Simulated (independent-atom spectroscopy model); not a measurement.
## Nb₅Si₄Cu₄: calculated X-ray and electron spectroscopy data

Density 7.382 g/cm³ (from a cell in the Crystallography Open Database); formula mass 831 g/mol; mass fractions Nb 55.9 %, Si 13.5 %, Cu 30.6 %.

**X-ray optical constants.** Calculated from Henke scattering factors for independent atoms, n = 1 − δ + iβ; rough below about 100 eV and near edges. The attenuation length counts photoabsorption alone, and no critical angle is given where β exceeds 0.3 δ.

```
hν (eV)          δ          β  attenuation length (μm)  critical angle (°)
     91  3.914e-02  1.881e-02                   0.0576                   –
  91.84  3.803e-02  1.858e-02                   0.0578                   –
    277  6.606e-03  6.982e-03                   0.0510                   –
    498  3.742e-03  2.129e-03                   0.0931                   –
 1253.6  7.591e-04  2.246e-04                    0.350                2.23
 1486.7  5.504e-04  1.224e-04                    0.542                1.90
   4120  8.156e-05  1.114e-05                     2.15               0.732
 4510.8  6.824e-05  7.975e-06                     2.74               0.669
 9251.7  1.572e-05  1.098e-06                     9.71               0.321
  13700  7.328e-06  2.594e-07                     27.8               0.219
```

The total electron density is 2.02 per Å³.

**Photoelectron survey.** Simulated survey. Each area is atoms × Dirac-Hartree-Slater cross section × dipole angular factor (unpolarised light) × TPP-2M mean free path, with flat transmission and tabulated elemental binding energies, so there are no chemical shifts. The TPP-2M gap parameter is set to 0, which shortens the paths if the solid is an insulator. At this photon energy non-dipole terms are ignored and TPP-2M is extrapolated. Listed are full shells bound by more than 14 eV, with kinetic energy above 150 eV and area above 1 % of the strongest (a doublet is listed only if both partners pass the cuts on binding and kinetic energy, and then whole if its stronger partner passes 1 %); Auger lines and the 2s levels of N, O and F are left out, and shallow levels are bands in real solids.

Conditions: photon energy 2984.3 eV, 54.7° between source and analyser.

```
binding energy (eV)  assignment  relative intensity
               30.8    Nb 4p3/2                 5.4
               32.6    Nb 4p1/2                 2.9
               56.4       Nb 4s                 3.7
               75.1    Cu 3p3/2                 7.0
               77.3    Cu 3p1/2                 3.7
               99.2    Si 2p3/2                 1.4
               99.8    Si 2p1/2                0.70
              122.5       Cu 3s                 6.4
              149.7       Si 2s                 4.7
              202.3    Nb 3d5/2                15.6
              205.0    Nb 3d3/2                10.9
              360.6    Nb 3p3/2                36.5
              376.1    Nb 3p1/2                19.4
              466.6       Nb 3s                19.2
              932.7    Cu 2p3/2                47.3
              952.3    Cu 2p1/2                24.8
             1096.7       Cu 2s                30.2
             1839.0       Si 1s                40.7
             2371.0    Nb 2p3/2               100.0
             2465.0    Nb 2p1/2                47.4
             2698.0       Nb 2s                19.3
```

**Electron mean free paths.** Computed with TPP-2M (inelastic) and free-atom Dirac partial waves (elastic, transport); the effective attenuation length for overlayers is L = λ(1 − 0.738 ω) with albedo ω = λ/(λ + λ_tr). The TPP-2M gap parameter is set to 0, which shortens the paths if the solid is an insulator. Both formulas are extrapolated above 2 keV.

TPP-2M valence count per formula unit: 85; free-electron plasmon energy 25.0 eV.

```csv
energy (eV),inelastic λ (nm),elastic (nm),transport (nm),albedo,attenuation length (nm)
500,1.05,0.526,2.02,0.343,0.786
700,1.33,0.632,2.92,0.313,1.02
999,1.73,0.771,4.49,0.278,1.37
1000,1.73,0.772,4.50,0.278,1.38
2000,2.95,1.16,11.3,0.207,2.50
5000,6.21,2.09,43.3,0.125,5.63
7360,8.56,2.74,79.3,0.097,7.95
8000,9.18,2.90,90.3,0.092,8.56
```

**Electron-excited X-ray lines.** Calculated thin-foil intensities (RBEB ionisation, xraylib yields and rates) for an ideal detector. Only a fixed set of main lines is modelled (Kα, Kβ; from Sc Lℓ, Lη, Lα, Lβ1-4,6,15, Lγ1-3; from Gd Mα and Mβ, which are rough), and Siegbahn partners within 80 eV are merged at their weighted mean. Lines under 0.5 % are left out.

Conditions: 200 keV beam, spectrum up to 20 keV.

| energy (keV) | assignment | relative intensity |
| --- | --- | --- |
| 0.811 | Cu Lℓ | 4.6 |
| 0.831 | Cu Lη | 1.1 |
| 0.929 | Cu Lα1,2 | 73.3 |
| 0.949 | Cu Lβ1 | 18.8 |
| 1.022 | Cu Lβ3,4 | 3.7 |
| 1.740 | Si Kα1,2 | 63.2 |
| 1.836 | Si Kβ1,3 | 1.8 |
| 1.902 | Nb Lℓ | 3.8 |
| 1.996 | Nb Lη | 1.1 |
| 2.166 | Nb Lα1,2 | 100.0 |
| 2.257 | Nb Lβ1 | 35.9 |
| 2.312 | Nb Lβ6 | 0.64 |
| 2.329 | Nb Lβ3,4 | 8.1 |
| 2.367 | Nb Lβ2,15 | 2.4 |
| 2.462 | Nb Lγ1 | 0.89 |
| 2.664 | Nb Lγ2,3 | 1.2 |
| 8.041 | Cu Kα1,2 | 70.0 |
| 8.905 | Cu Kβ1,3 | 9.4 |
| 16.521 | Nb Kα2 | 16.1 |
| 16.615 | Nb Kα1 | 30.8 |
| 18.617 | Nb Kβ1,3 | 7.8 |
| 18.952 | Nb Kβ2 | 1.1 |
